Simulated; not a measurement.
## Collinear states of CuNiAu

Theory: DFT PBE, scalar-relativistic, plane waves, PAW.

```
Cu Ni Au
1.0
     2.74582    0.00000    0.00000
    -1.37291    2.37795    0.00000
     0.00000    0.00000    6.34098
Cu Ni Au
1 1 1
Direct
  0.00000 0.00000 0.35092
  0.66667 0.33333 0.65122
  0.33333 0.66667 0.99786
```

- plane-wave cutoff: 420 eV
- Γ-centred k-mesh: 18×18×8
- occupation rule: Gaussian smearing, 0.1 eV
- list of starting moments (μB, in atom order): 0 3.5 0
- check for lower electronic states after the SCF: off

All runs keep this geometry, which isn't relaxed for the lowest state (largest force there 0.026 eV/Å, pressure 1.2 GPa) and needn't be a stable compound; relaxing each order can shift differences of a few meV. A propagation vector, in units of the reciprocal vectors, doubles the cell, which takes an equally dense mesh. Site moments are spin moments in atom-centred spheres that scale with the neighbour distance. The states are those that the runs reached from these starts; a lower one can exist.

Problem. Starts tried: no spin; large parallel starting moments; antiferromagnetic, doubled cell, propagation vector (0, 0, 1/2); antiferromagnetic, doubled cell, propagation vector (0, 1/2, 0). Which state comes out lowest, and what are the moments?

Solution. The lowest state is antiferromagnetic, reached from the start “antiferromagnetic, doubled cell, propagation vector (0, 0, 1/2)”, with site moments (μB) Ni +0.25, Ni -0.25. The next state lies only 0.03 meV/atom higher, which mesh, smearing and relaxation can turn, so the order isn't settled.

```tsv
start	ends	energy above lowest (meV/atom)	site moments (μB)	gap on mesh (eV)	P (GPa)
no spin	non-magnetic	0.24	none over 0.05	metal	1.1
large parallel starting moments	ferromagnetic	0.03	Ni +0.21	metal	1.2
antiferromagnetic, doubled cell, propagation vector (0, 0, 1/2)	antiferromagnetic	0.00	Ni +0.25, Ni -0.25	metal	1.2
antiferromagnetic, doubled cell, propagation vector (0, 1/2, 0)	non-magnetic	0.24	none over 0.05	metal	1.1
```

Cost: 4 runs of about 16 core-minutes in all, on Arm Neoverse V2 (shared hosts).